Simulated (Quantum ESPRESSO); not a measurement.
Nb3Au:

```
Au Nb
1.0
     5.21500    0.00000    0.00000
     0.00000    5.21500    0.00000
     0.00000    0.00000    5.21500
Au Nb
2 6
Cartesian
  2.6075 2.6075 2.6075
  0.0000 0.0000 0.0000
  0.0000 2.6075 1.3037
  0.0000 2.6075 3.9112
  2.6075 1.3037 0.0000
  3.9112 0.0000 2.6075
  2.6075 3.9112 0.0000
  1.3037 0.0000 2.6075
```

* Program: Quantum ESPRESSO 7.5
* Task: single point
* Functional: PBE
* Potentials or basis: SSSP 1.3 efficiency PBE
* Cutoff: 816 eV
* Density cutoff: 5987 eV
* k mesh: 5 × 5 × 5
* Occupations: fermi-dirac, width 0.05 eV
* Spin: no spin polarisation

On this cell: pressure 2.5 GPa; largest force zero by symmetry; band gap on the k mesh none (metal or under the smearing width).

The same run follows on a disturbed copy (atoms moved at random, drawn with an rms of 0.05 Å):

```
Au Nb
1.0
     5.21500    0.00000    0.00000
     0.00000    5.21500    0.00000
     0.00000    0.00000    5.21500
Au Nb
2 6
Direct
  0.49465 0.50225 0.49394
  0.99785 0.00243 0.99379
  0.00169 0.50504 0.24060
  0.00734 0.49176 0.74278
  0.50343 0.24737 0.01591
  0.74076 0.00427 0.50261
  0.49987 0.75484 0.00398
  0.24776 0.99606 0.49584
```

What changes?

The energy (extrapolated to zero smearing) moves by +8.9 meV/atom; pressure 2.8 GPa; largest force 0.644 eV/Å; band gap on the k mesh none (metal or under the smearing width).

Forces on the atoms (eV/Å):
```
Au   0.352 -0.059  0.536
Au   0.090 -0.151  0.119
Nb  -0.228  0.007  0.188
Nb  -0.280  0.195  0.083
Nb  -0.184  0.299 -0.494
Nb   0.430 -0.111 -0.070
Nb   0.045 -0.342 -0.396
Nb  -0.224  0.162  0.033
```

Stress tensor (GPa, compression positive):
```
 2.79 -0.47 -0.02
-0.47  3.18 -0.03
-0.02 -0.03  2.48
```

Run times: of two timed runs behind this (PBE single point; inputs of 8 atoms), the shorter took 1.8 min of wall time and the longer 12 min, on 2 MPI ranks of Arm Neoverse V1. Launch command: `OMP_NUM_THREADS=1 mpirun -n 2 pw.x -nk 2 -in pw.in > pw.out`. The hosts were shared, so the times are rough.
